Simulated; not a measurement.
**AlGaAs$_{2}$: from a migration barrier to a jump rate**

Level of theory: DFT PBE, scalar-relativistic, plane waves, PAW. Cutoff 420 eV, Γ-centred 3×3×3 k-points, Gaussian smearing of 0.05 eV. No spin polarisation.

In a supercell of 16 sites an atom of Ga jumps into a neighbouring Ga vacancy, a = 4.06 Å from site to site in the perfect crystal, with a cell charge of -3 (uniform background, no finite-size correction; the gap has closed on this mesh at the top of the path, so the charge state is nominal there). A nudged elastic band with 1 inner image puts the highest image 1.834 eV above the start and 1.834 eV above the end. No image climbed, so the top of the path can lie higher. Take it as the barrier; the order of the saddle wasn't checked, and the cell is small.

Q: With an assumed attempt frequency of 10¹³ s⁻¹, how often does the jump happen, and how fast does the vacancy diffuse?

A: Transition-state theory gives Γ = ν exp(−E/k_BT), and one such jump direction contributes Γa²/6 to the vacancy's diffusion coefficient averaged over directions:

```csv
T (K),E/k_BT,Γ (1/s),Γa²/6 (cm²/s)
300,70.9,1.5 × 10^-18,4.2 × 10^-34
600,35.5,3.9 × 10^-3,1.1 × 10^-18
1000,21.3,5.7 × 10^3,1.6 × 10^-12
1500,14.2,6.9 × 10^6,1.9 × 10^-9
```

The rate reaches one jump a second at T = E/(k_B ln 10¹³) = 711 K. The number of equivalent jumps multiplies D if they link up through the crystal; a hop between two sites alone gives no long-range diffusion, which then waits on a higher barrier. In either case the atoms' own diffusion carries the vacancy concentration and a correlation factor besides. Rows above the melting point are formal, and so are rows where E/k_BT falls under about 3, since the theory needs rare jumps.

Q: How much does an error of 0.1 eV in the barrier matter?

A: It multiplies the rate by exp(0.1 eV/k_BT): 48 at 300 K and 3.2 at 1000 K, more than the usual doubt about ν at low temperature.

Cost: 1 run of about 21 core-minutes, on Arm Neoverse V2 (shared hosts).